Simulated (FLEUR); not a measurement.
Crystal: Li2Se.

```
Se Li
1.0
     0.00000    3.00250    3.00250
     3.00250    0.00000    3.00250
     3.00250    3.00250    0.00000
Se Li
1 2
Direct
  0.00000 0.00000 0.00000
  0.75000 0.75000 0.75000
  0.25000 0.25000 0.25000
```

| Property | Result |
| --- | --- |
| Program | FLEUR MaX-R8.1 (later development tree) |
| Task | single point |
| Functional | PBEsol |
| Potentials or basis | all-electron |
| Basis | FLAPW |
| Kmax | 4.1 1/bohr |
| k mesh | 8 × 8 × 8 |
| Occupations | fermi-dirac, width 0.05 eV |
| Spin | no spin polarisation |
| Gmax | 12.7 1/bohr |
| Muffin-tin radii | Se 2.5, Li 1.91 bohr |
| lmax | Se 10, Li 8 |
| lnonsphr | Se 10, Li 8 |
| Local orbitals a species | Se 4, Li 3 |
| Max iterations | 60 |
| Mixing factor | 0.05 |
| Mixer | Anderson |
| Mixer history | 15 |

On this cell: largest force zero by symmetry; band gap on the k mesh 2.84 eV, indirect (least direct gap 3.24 eV).

The same run follows on a disturbed copy (atoms moved at random, drawn with an rms of 0.05 Å):

```
Se Li
1.0
     0.00000    3.00250    3.00250
     3.00250    0.00000    3.00250
     3.00250    3.00250    0.00000
Se Li
1 2
Cartesian
  -0.0164 0.0039 -0.0349
  4.5119 4.5046 4.5244
  1.5125 1.5426 1.4858
```

**Question.** What changes?

**Answer.** The energy moves by +2.0 meV/atom; largest force 0.151 eV/Å; band gap on the k mesh 2.80 eV, indirect (least direct gap 3.20 eV).

Forces on the atoms (eV/Å):
```
Se   0.079  0.059  0.114
Li  -0.037  0.024 -0.112
Li  -0.042 -0.084 -0.002
```

A k mesh can miss the band edges.

Timing: of two timed runs behind this (PBEsol single point; inputs of 3 atoms), the shorter needed 21 s of wall time and the longer 6.9 min, on 4 MPI ranks of Arm Neoverse V1. Launch command: `inpgen -f crystal.txt -profile fastHighL; mpirun -n 4 fleur_MPI -pe_per_kpt 1`. The hosts were shared, so the times are rough.
